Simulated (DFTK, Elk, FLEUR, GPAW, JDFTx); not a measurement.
Fitting the PBE energy curve of Li2S

Symmetry: Fm-3m, No. 225, cubic system. The conventional cell has a = 5.689 Å, b = 5.689 Å, c = 5.689 Å, α = 90.00°, β = 90.00°, γ = 90.00°. S (site symmetry m-3m) has 8 Li at 2.46 Å as nearest neighbours. Li (site symmetry -43m) has 4 S at 2.46 Å as nearest neighbours.

The cell was scaled at fixed shape and fractions and run with DFTK, PseudoDojo SR PBE 0.4.1 standard (PBE), cutoff 1007 eV; PBE, k mesh 8 × 8 × 8 on the cell of 3 atoms, fermi-dirac occupations of 0.05 eV, no spin polarisation, no spin-orbit coupling. Energies are those that the program minimises, any entropy of the smearing included.

```tsv
V (Å³/atom)	energy over the lowest row (meV/atom)
14.4230	10.162
14.7298	4.875
15.0367	?
15.3436	0.000
15.6504	0.066
15.9573	1.596
16.2642	4.457
```

Question: Fit the third-order Birch-Murnaghan form, give V0, B0 and B′, and predict the energy left open.

Answer: With y = (V0/V)^(2/3), E = E0 + (9 V0 B0/16) [(y - 1)³ B′ + (y - 1)² (6 - 4y)]. Least squares through the rows shown give V0 = 15.4827 Å³/atom, E0 = -0.161 meV, B0 = 40.65 GPa (1 eV/Å³ = 160.218 GPa) and B′ = 3.89, with a largest miss of 0.002 meV. At V = 15.0367 the form with these constants gives 1.548 meV; the run gave 1.549 meV an atom. Other set-ups at this level, from all their volumes (Å³/atom, GPa): Elk, all-electron APW+lo, large basis: V0 15.478, B0 40.63; FLEUR, all-electron, FLAPW: V0 15.478, B0 40.59; GPAW, GPAW PAW data sets (gpaw-data 1.2.1): V0 15.687, B0 41.45; JDFTx, PseudoDojo-SR-PBE-0.5-standard: V0 15.483, B0 40.66.

Wall times with 3 atoms in the input: PBE equation of state in GPAW, 48 s on one thread of AMD EPYC 9B45 (Zen 5). The times give a sense of scale. The hosts were shared, so the times are rough.
